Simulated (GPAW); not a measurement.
# MgS (F-43m) in GPAW: a series of runs

One crystal, MgS, is run at these levels: r2SCAN, TB-mBJ; tasks: equation of state, single point.

All numbers are computed with GPAW 26.7.0; they aren't measurements. Logs are shortened: lines on timing, memory, paths and dates and some standing lists are left out, and cuts for length are marked. The log counts tension as positive stress, the text compression.

### 1 The structure

Symmetry: F-43m, No. 216, cubic system. The conventional cell has a = 5.666 Å, b = 5.666 Å, c = 5.666 Å, α = 90.00°, β = 90.00°, γ = 90.00°. S (site symmetry -43m) is surrounded by 4 Mg at 2.45 Å. Mg (site symmetry -43m) is surrounded by 4 S at 2.45 Å.

The cell comes from a database or a generator and needn't be the stable form of this composition.

### 2 Equation of state, r2SCAN

run.py

```python
from ase import Atoms
from ase.eos import EquationOfState
from ase.io import Trajectory
from ase.units import GPa
from gpaw import GPAW, PW

atoms = Atoms(['S', 'Mg'],
              cell=[[0.0, 2.8331200468, 2.8331200468],
                    [2.8331200468, 0.0, 2.8331200468],
                    [2.8331200468, 2.8331200468, 0.0]],
              scaled_positions=[[0.25, 0.25, 0.25],
                                [0.0, 0.0, 0.0]],
              pbc=True)

traj = Trajectory('eos.traj', 'w')
volumes, energies = [], []
for x in [0.94, 0.96, 0.98, 1.0, 1.02, 1.04, 1.06]:
    a = atoms.copy()
    a.set_cell(atoms.cell * x**(1 / 3), scale_atoms=True)
    calc = GPAW(mode=PW(800),
                xc='MGGA_X_R2SCAN+MGGA_C_R2SCAN',
                kpts={'size': (8, 8, 8), 'gamma': True},
                occupations={'name': 'fermi-dirac', 'width': 0.05},
                nbands=16,
                convergence={'density': 1e-05, 'energy': 1e-05},
                maxiter=150,
                txt=f'eos-{x:.2f}.txt')
    a.calc = calc
    energies.append(a.get_potential_energy(force_consistent=True))
    volumes.append(a.get_volume())
    p = -a.get_stress()[:3].mean() / GPa
    calc.write(f'eos-{x:.2f}.gpw')
    traj.write(a)
    print(f'{x:.2f} {volumes[-1]:10.4f} A^3 {energies[-1]:14.6f} eV {p:9.3f} GPa', flush=True)

v0, e0, B = EquationOfState(volumes, energies, eos='birchmurnaghan').fit()
print(f'V0 = {v0:.4f} A^3, E0 = {e0:.6f} eV, B0 = {B / GPa:.2f} GPa')
```

Potentials or basis: GPAW PAW data sets (gpaw-data 1.2.1), pw.

Run with:

```
> OMP_NUM_THREADS=1 python run.py
```

What it wrote:

```text
__  _  _
 | _ |_)|_||  |
 |__||  | ||/\| - 26.7.0

Input parameters:
  mode=PW(ecut=800.0),
  convergence={'density': 1e-05, 'energy': 1e-05},
  kpts=MonkhorstPack(size=(8, 8, 8), gamma=True),
  maxiter=150,
  nbands=16,
  occupations=Occupations(name='fermi-dirac', width=0.05),
  xc=XC(name='MGGA_X_R2SCAN+MGGA_C_R2SCAN')

Diagonalizing LCAO Hamiltonian
Converting LCAO to pw mode

           S

       Mg

Atoms  # Å, Bohr magnetons
|   | symbol |        x |        y |        z |    initial magnetic moments |
|---|--------|----------|----------|----------|-----------------------------|
| 0 |      S | 1.387643 | 1.387643 | 1.387643 | ( 0.0000,  0.0000,  0.0000) |
| 1 |     Mg | 0.000000 | 0.000000 | 0.000000 | ( 0.0000,  0.0000,  0.0000) |

Unit cell  # Å
| periodic |        x |        y |        z |  lengths |    angles |
|----------|----------|----------|----------|----------|-----------|
|      yes | 0.000000 | 2.775285 | 2.775285 | 3.924846 | 60.000000 |
|      yes | 2.775285 | 0.000000 | 2.775285 | 3.924846 | 60.000000 |
|      yes | 2.775285 | 2.775285 | 0.000000 | 3.924846 | 60.000000 |

Number of symmetries: 24
Symmetry operations  # r_c * U_cc + t_c -> r_c
|    | kind |            matrix            |
|----|------|------------------------------|
|  0 |  E   |  1, 0, 0,  0, 1, 0,  0, 0, 1 |
|  1 |  σ   |  1, 0, 0,  0, 0, 1,  0, 1, 0 |
|  2 |  σ   |  1, 0,-1,  0, 1,-1,  0, 0,-1 |
|  3 |  C3  |  1, 0,-1,  0, 0,-1,  0, 1,-1 |
|  4 |  C3  |  1,-1, 0,  0,-1, 1,  0,-1, 0 |
|  5 |  σ   |  1,-1, 0,  0,-1, 0,  0,-1, 1 |
|  6 |  σ   |  0, 1, 0,  1, 0, 0,  0, 0, 1 |
|  7 |  C3  |  0, 1, 0,  0, 0, 1,  1, 0, 0 |
|  8 |  C2  |  0, 1,-1,  1, 0,-1,  0, 0,-1 |
|  9 |  S4  |  0, 1,-1,  0, 0,-1,  1, 0,-1 |
| 10 |  C3  |  0, 0, 1,  1, 0, 0,  0, 1, 0 |
| 11 |  σ   |  0, 0, 1,  0, 1, 0,  1, 0, 0 |
| 12 |  S4  |  0, 0,-1,  1, 0,-1,  0, 1,-1 |
| 13 |  C3  |  0, 0,-1,  0, 1,-1,  1, 0,-1 |
| 14 |  S4  |  0,-1, 1,  1,-1, 0,  0,-1, 0 |
| 15 |  C2  |  0,-1, 1,  0,-1, 0,  1,-1, 0 |
| 16 |  C3  |  0,-1, 0,  1,-1, 0,  0,-1, 1 |
| 17 |  S4  |  0,-1, 0,  0,-1, 1,  1,-1, 0 |
| 18 |  S4  | -1, 1, 0, -1, 0, 1, -1, 0, 0 |
| 19 |  C3  | -1, 1, 0, -1, 0, 0, -1, 0, 1 |
| 20 |  C3  | -1, 0, 1, -1, 1, 0, -1, 0, 0 |
| 21 |  S4  | -1, 0, 1, -1, 0, 0, -1, 1, 0 |
| 22 |  σ   | -1, 0, 0, -1, 1, 0, -1, 0, 1 |
| 23 |  C2  | -1, 0, 0, -1, 0, 1, -1, 1, 0 |

BZ-sampling:
  Number of BZ points: 512
  Number of IBZ points: 29

  Monkhorst-Pack size: [8, 8, 8]
  Monkhorst-Pack shift: [0.0625, 0.0625, 0.0625]

K-points  # in reciprocal-cell coordinates
|     |                                coordinates |     weight |
|-----|--------------------------------------------|------------|
|   0 | (  0.00000000,   0.00000000,   0.00000000) | 0.00195312 |
|   1 | (  0.12500000,   0.12500000,   0.00000000) | 0.01171875 |
|   2 | (  0.12500000,   0.12500000,   0.12500000) | 0.01562500 |
|   3 | (  0.25000000,   0.12500000,   0.12500000) | 0.02343750 |
|   4 | (  0.25000000,   0.25000000,   0.00000000) | 0.01171875 |
|   5 | (  0.25000000,   0.25000000,   0.12500000) | 0.04687500 |
|   6 | (  0.25000000,   0.25000000,   0.25000000) | 0.01562500 |
|   7 | (  0.37500000,   0.25000000,  -0.37500000) | 0.04687500 |
|   8 | (  0.37500000,   0.25000000,   0.12500000) | 0.04687500 |
|   9 | (  0.37500000,   0.25000000,   0.25000000) | 0.04687500 |
| ... |                                            |            |
|  28 | (  0.50000000,   0.50000000,   0.50000000) | 0.00781250 |

Plane wave coefficients: 2211
Cutoff: 800.0 eV

Spin-components: 1 (collinear spins)
Bands:           16
Projectors:      10
Spin-degeneracy: 2
Datatype:        complex128

Parallelization:
  kpt:    1
  domain: 1
  band:   1

Density:
  Valence electrons: 16.0
  Components: 1
  Grid points: [27 27 27]
  Charge: 0.0  # |e|

Potential:
  Grid points: [27 27 27]

species:
  S:
    name:    Sulfur
    Z:       16.0
    valence: 6
    core:    10
    charge:  0.0  # [|e|]
    compensation charges:
      type: gauss
      rc: 0.24  # [Å]
      lmax: 2
    cutoffs:
      filter: 1.77  # [Å]
      core: 1.66  # [Å]
    projectors
    | kind |    occ | energy [eV] | rcut [Å] |
    |------|--------|-------------|----------|
    |   3s |  2.000 |     -17.254 |    0.974 |
    |   3p |  4.000 |      -7.008 |    0.979 |
    |    s |        |       9.957 |    0.974 |
    |    p |        |      20.203 |    0.979 |
    |    d |        |       0.000 |    0.900 |

    Using partial waves for S as LCAO basis

  Mg:
    name:    Magnesium
    Z:       12.0
    valence: 10
    core:    2
    charge:  0.0  # [|e|]
    compensation charges:
      type: gauss
      rc: 0.33  # [Å]
      lmax: 2
    cutoffs:
      filter: 1.86  # [Å]
      core: 0.54  # [Å]
    projectors
    | kind |    occ | energy [eV] | rcut [Å] |
    |------|--------|-------------|----------|
    |   2s |  2.000 |     -79.840 |    1.090 |
    |   3s |  2.000 |      -4.705 |    1.090 |
    |   2p |  6.000 |     -46.613 |    1.085 |
    |   3p |  0.000 |      -1.330 |    1.085 |
    |    d |        |       0.000 |    1.037 |

    Using partial waves for Mg as LCAO basis

Reference energy: -16307.264786  # eV

eigensolver:
  PPCG
  Converge bands: occupied
  niter=2

density mixing:
  MSR1-Mixer
  Pratt-step length: 0.05
  Maximum mixing coefficient: 0.75
  Old densities: 10
  SVD Regularization: 0.005
  Good broyden scale: 1.0
  Trust region scale: 1.0
  Backstep threshold: 4.0
  History deletion threshold: 6.0
  Fourier metric: weight=20.0, sigma=0.015

occupation numbers:
  Fermi-Dirac:
    width: 0.0500  # eV

poisson solver:
  ecut: 6400.0  # eV

xc functional:
  name: MGGA_X_R2SCAN+MGGA_C_R2SCAN with 2 nearest neighbor stencil

convergence criteria:
[... 6 lines left out ...]
|iter     | |      energy | eigst |  dens |
|---------|-|-------------|-------|-------|
|iter:   1| |  -18.195322 | -0.14 |       |
|iter:   2| |  -15.504814 | -1.41 | -1.10 |
|iter:   3| |  -52.078834 | -0.02 | -1.10 |
|iter:   4| |  -15.898867 | +0.28 | -0.18 |
|iter:   5| |  -15.304218 | -1.42 | -1.39 |
|iter:   6| |  -15.309326 | -2.78 | -1.90 |
|iter:   7| |  -15.309316 | -3.98 | -2.94 |
|iter:   8| |  -15.309315c| -5.33 | -3.67 |
|iter:   9| |  -15.309315c| -6.62 | -4.17 |
|iter:  10| |  -15.309315c| -7.54c| -5.06c|

Converged in 10 steps
Energy contributions relative to reference atoms: (reference = -16307.264786)

Energy contributions:
  Kinetic:          14.291018
  Coulomb:         -12.022056
  Zero:             -0.074054
  External:          0.000000
  Xc:              -17.504224
  Entropy:          -0.000000
  Spinorbit:         0.000000
  ----------------------------
  Free energy:     -15.309315
  Extrapolated:    -15.309315

dipole moment: (-10.606980, -10.606980, -10.606980)  # |e|*Ang

Fermi level: 5.033
Eigenvalues  # (at kpt = [0.000, 0.000, 0.000])
| band index |      eig [eV] | occ [0-2] |
|------------|---------------|-----------|
|          0 |       -74.568 |     2.000 |
|          1 |       -39.695 |     2.000 |
|          2 |       -39.695 |     2.000 |
|          3 |       -39.695 |     2.000 |
|          4 |       -10.045 |     2.000 |
|          5 |         1.900 |     2.000 |
|          6 |         1.900 |     2.000 |
|          7 |         1.900 |     2.000 |
|          8 |         6.366 |     0.000 |
|          9 |        10.639 |     0.000 |
|         10 |        10.639 |     0.000 |
|         11 |        10.639 |     0.000 |
|         12 |        13.405 |     0.000 |
|         13 |        13.405 |     0.000 |
|         14 |        17.076 |     0.000 |
|         15 |        17.122 |     0.000 |

Gap: 4.274 eV
Transition (v -> c):
  (s=0, k=0, n=7, [0.00, 0.00, 0.00]) -> (s=0, k=24, n=8, [0.50, 0.50, 0.00])
Direct/indirect transitions are different
Direct gap: 4.467 eV
Transition at: (s=0, k=0, n=7, [0.00, 0.00, 0.00])

Stress tensor  # eV/Ang^3
|         x |         y |         z |
|-----------|-----------|-----------|
| -0.025913 |  0.000000 | -0.000000 |
|  0.000000 | -0.025913 |  0.000000 |
| -0.000000 |  0.000000 | -0.025913 |

# Writing to eos-0.94.gpw (mode='')
```

Run time: 7.4 min. Hardware: 1 thread of Arm Neoverse V2, shared host; peak memory 0.59 GiB.

Results:

```yaml
Equilibrium_volume: "22.74 Å³/atom (rough: see the caveat)"
Bulk_modulus: 60 GPa (rough)
```

Energy against volume, from the lowest point:
| volume (Å³/atom) | energy (meV/atom) |
| --- | --- |
| 21.376 | 16.89 |
| 21.831 | 7.24 |
| 22.285 | 1.74 |
| 22.740 | 0.00 |
| 23.195 | 1.65 |
| 23.650 | 6.38 |
| 24.105 | 13.88 |

Caveat: the PAW data sets were made with another functional, which shifts forces and pressure a little.

### 3 Single point, TB-mBJ

run.py

```python
from ase import Atoms
from ase.dft.bandgap import bandgap
from ase.io import write
from gpaw import GPAW, PW

atoms = Atoms(['S', 'Mg'],
              cell=[[0.0, 2.8331200468, 2.8331200468],
                    [2.8331200468, 0.0, 2.8331200468],
                    [2.8331200468, 2.8331200468, 0.0]],
              scaled_positions=[[0.25, 0.25, 0.25],
                                [0.0, 0.0, 0.0]],
              pbc=True)

calc = GPAW(mode=PW(800),
            xc='TB09',
            kpts={'size': (8, 8, 8), 'gamma': True},
            occupations={'name': 'fermi-dirac', 'width': 0.05},
            nbands=16,
            convergence={'density': 1e-05, 'energy': 1e-05},
            eigensolver='cg',
            maxiter=150,
            txt='gpaw.txt')
atoms.calc = calc
energy = atoms.get_potential_energy()
calc.write('gs.gpw')
write('result.traj', atoms)
print('Fermi level:', round(calc.get_fermi_level(), 4), 'eV')
print(f'Gap: {bandgap(calc)[0]:.4f} eV, direct: {bandgap(calc, direct=True)[0]:.4f} eV')
```

Potentials or basis: GPAW PAW data sets for LDA (gpaw-data 1.2.1), pw.

Run with:

```
> OMP_NUM_THREADS=1 python run.py
```

gpaw.txt:

```text
___ ___ ___ _ _ _
 |   |   |_  | | | |
 | | | | | . | | | |
 |__ |  _|___|_____|  26.7.0
 |___|_|

Input parameters:
  convergence: {density: 1e-05,
                energy: 1e-05}
  eigensolver: cg
  kpts: {gamma: True,
         size: (8, 8, 8)}
  maxiter: 150
  mode: {ecut: 800.0,
         name: pw}
  nbands: 16
  occupations: {name: fermi-dirac,
                width: 0.05}
  xc: TB09

System changes: positions, numbers, cell, pbc, initial_charges, initial_magmoms

Initialize ...

species:
  S:
    name:    Sulfur
    Z:       16.0
    valence: 6
    core:    10
    charge:  0.0  # [|e|]
    compensation charges:
      type: gauss
      rc: 0.24  # [Å]
      lmax: 2
    cutoffs:
      filter: 1.77  # [Å]
      core: 1.66  # [Å]
    projectors
    | kind |    occ | energy [eV] | rcut [Å] |
    |------|--------|-------------|----------|
    |   3s |  2.000 |     -17.278 |    0.974 |
    |   3p |  4.000 |      -7.106 |    0.979 |
    |    s |        |       9.933 |    0.974 |
    |    p |        |      20.105 |    0.979 |
    |    d |        |       0.000 |    0.900 |

    Using partial waves for S as LCAO basis

  Mg:
    name:    Magnesium
    Z:       12.0
    valence: 10
    core:    2
    charge:  0.0  # [|e|]
    compensation charges:
      type: gauss
      rc: 0.33  # [Å]
      lmax: 2
    cutoffs:
      filter: 1.86  # [Å]
      core: 0.54  # [Å]
    projectors
    | kind |    occ | energy [eV] | rcut [Å] |
    |------|--------|-------------|----------|
    |   2s |  2.000 |     -79.291 |    1.090 |
[... 116 lines left out ...]
  1. axis:    yes    0.000000    2.833120    2.833120    27     0.1212
  2. axis:    yes    2.833120    0.000000    2.833120    27     0.1212
  3. axis:    yes    2.833120    2.833120    0.000000    27     0.1212

  Lengths:   4.006637   4.006637   4.006637
  Angles:   60.000000  60.000000  60.000000

Effective grid spacing dv^(1/3) = 0.1322

iter:   1  1077.013972
iter:   2  1076.300271   +1.43  -1.13
iter:   3  1077.705388   +0.46  -1.00
iter:   4  1078.993982   -0.44  -1.12
iter:   5  1080.061778   -0.91  -1.32
iter:   6  1080.587244   -1.25  -1.59
iter:   7  1080.565399   -1.52  -1.80
iter:   8  1080.950525   -2.26  -1.70
iter:   9  1080.804080   -2.44  -1.79
iter:  10  1081.218382   -2.15  -1.71
iter:  11  1081.337048   -3.02  -1.83
iter:  12  1082.099941   -2.00  -1.82
iter:  13  1083.071745   -1.93  -1.98
iter:  14  1083.623492   -2.41  -2.19
iter:  15  1083.768806   -2.81  -2.68
iter:  16  1083.726692   -3.43  -3.28
iter:  17  1083.715440   -4.05  -3.63
iter:  18  1083.713027   -4.16  -3.77
iter:  19  1083.695208   -4.55  -3.71
iter:  20  1083.697088   -4.84  -4.22
iter:  21  1083.689892   -5.66  -4.09
iter:  22  1083.693455   -5.69  -4.50
iter:  23  1083.690363   -6.45  -4.35
iter:  24  1083.690504   -6.61  -5.22c
iter:  25  1083.690290   -7.54c -5.15c
iter:  26  1083.690108   -8.16c -5.26c
iter:  27  1083.689973   -8.72c -5.23c
iter:  28  1083.689892   -8.87c -5.34c
iter:  29  1083.689753   -8.72c -5.38c
iter:  30  1083.689585   -8.56c -5.52c
iter:  31  1083.689410   -8.72c -5.75c
iter:  32  1083.689425   -8.70c -6.03c
iter:  33  1083.689214   -8.76c -5.91c
iter:  34  1083.689406   -8.41c -6.06c
iter:  35  1083.689205   -8.53c -5.98c
iter:  36  1083.689318   -8.76c -6.04c
iter:  37  1083.689115   -8.92c -6.12c
iter:  38  1083.689214   -8.64c -6.04c
iter:  39  1083.689210c  -8.95c -6.93c

Converged after 39 iterations.

Dipole moment: (-2.337625, -2.337625, -2.337625) |e|*Ang

Energy contributions relative to reference atoms: (reference = -16251.813960)

Kinetic:        +14.666681
Potential:      -10.432840
External:        +0.000000
XC:            +1079.980864
Entropy (-ST):   -0.000000
Local:           -0.525494
SIC:             +0.000000
--------------------------
Free energy:   +1083.689210
Extrapolated:  +1083.689210

Showing only first 2 kpts
 Kpt  Band  Eigenvalues  Occupancy
  0     6      1.55899    2.00000
  0     7      1.55900    2.00000
  0     8      6.59768    0.00000
  0     9     10.31775    0.00000

  1     6      1.40703    2.00000
  1     7      1.40703    2.00000
  1     8      7.32985    0.00000
  1     9      9.85755    0.00000

Fermi level: 3.00169

Gap: 5.039 eV
Transition (v -> c):
  (s=0, k=0, n=7, [0.00, 0.00, 0.00]) -> (s=0, k=0, n=8, [0.00, 0.00, 0.00])
No difference between direct/indirect transitions
Writing to gs.gpw (mode='')
```

Run time: 74 s. Hardware: 1 thread of Arm Neoverse V2, shared host; peak memory 0.24 GiB.

What came out:

* Band gap on the k mesh: 5.04 eV, direct

Caveat: a model potential gives levels but no total energy; the PAW data sets were made with another functional, which shifts forces and pressure a little. A k mesh can miss the band edges.
